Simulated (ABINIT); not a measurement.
Here is an ABINIT 10.8.3 (patched build) calculation.

File run.abi:

```
# Pseudopotentials
pp_dirpath "./"
pseudos "Au.GGA_PBE-JTH.xml, Ti.GGA_PBE-JTH.xml"

# Structure
acell 3*1.0
rprim
     5.6436215806     0.0000000000     0.0000000000
    -2.8218107903     4.8875196581     0.0000000000
     0.0000000000     0.0000000000     8.6058467866
ntypat 2
znucl 79 22
natom 2
typat 1 2
xcart
    -0.0000000001     1.7242426807     2.2770090000
     0.0000000000     0.0000000000     0.0000000000 Angstrom

# Plane-wave basis
ecut 24.0
pawecutdg 46.0
pawxcdev 0

# k points
kptopt 1
ngkpt 10 10 6
nshiftk 1
shiftk 0.0 0.0 0.0

# Exchange and correlation
ixc -109134

# Bands and occupations
nband 16
occopt 3
tsmear 0.00183747

# SCF cycle
nstep 100
tolvrs 1.0e-9

# Output
iomode 3
prtwf 0
prteig 0
prtebands 0
enunit 1
prtden 1
prtvha 1
prtvclmb 1
prtpot 1
```

Potentials or basis: JTH PAW PBE v2.0.

The run is started by

```bash
$ abinit run.abi > log 2>&1
```

What does it give for the band gap on the k mesh?

None (metal or under the smearing width).

What does it give for the pressure?

-1.1 GPa.

Stress tensor (GPa, compression positive):
```
-0.74  0.00  0.00
 0.00 -0.74  0.00
 0.00  0.00 -1.67
```

Caveat: the PAW data sets were made with another functional, which shifts forces and pressure a little. The run has no spin-orbit coupling, so splittings on Au are missing.

Cost: the PW91 single point behind this (2 atoms in its input) took 90 s (wall time) on one thread of Arm Neoverse V1. The host was shared with other jobs, which can slow a run.
